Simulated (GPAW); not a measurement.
Crystal: WC.

```
W C
1.0
     0.00000    2.19268    2.19268
     2.19268    0.00000    2.19268
     2.19268    2.19268    0.00000
W C
1 1
Direct
  0.00000 0.00000 0.00000
  0.50000 0.50000 0.50000
```

Measurements of this composition are mostly on another form, of space group No. 187.

- Program: GPAW 26.7.0
- Task: relaxation of cell and atoms
- Functional: PBEsol
- Potentials or basis: PAW data sets generated in the run's folder for this functional
- Cutoff: 800 eV
- Basis: pw
- k mesh: 7 × 7 × 7
- Occupations: fermi-dirac, width 0.05 eV
- Spin: no spin polarisation

At the start: pressure -10.9 GPa; volume 10.54 Å³/atom.

Q: How do energy, volume and symmetry change on relaxing?

A: Over 3 steps the energy falls by 10.4 meV/atom and the volume is 10.23 Å³/atom (-3.0 %); space group Fm-3m (No. 225, to 0.05 Å).

Step by step:
| step | energy change (eV) | largest force (eV/Å) | pressure (GPa) | volume (Å³) |
| --- | --- | --- | --- | --- |
| 1 | 0.0000 | 0.0000 | -10.89 | 21.08 |
| 2 | -0.0161 | 0.0000 | -5.41 | 20.76 |
| 3 | -0.0208 | 0.0000 | 0.20 | 20.46 |

Final structure:
```yaml
crystal:
  lattice:
    - [0.00000, 2.17082, 2.17082]
    - [2.17082, 0.00000, 2.17082]
    - [2.17082, 2.17082, 0.00000]
  atoms:
    - { symbol: W, position: [0.00000, 0.00000, 0.00000] }
    - { symbol: C, position: [0.50000, 0.50000, 0.50000] }
```

Caveat: the real-space grid changes only in steps as the cell moves.

The PBEsol cell relaxation behind this (2 atoms in its input) took 34 s on one thread of Arm Neoverse V1. The host was shared with other jobs, which can slow a run.
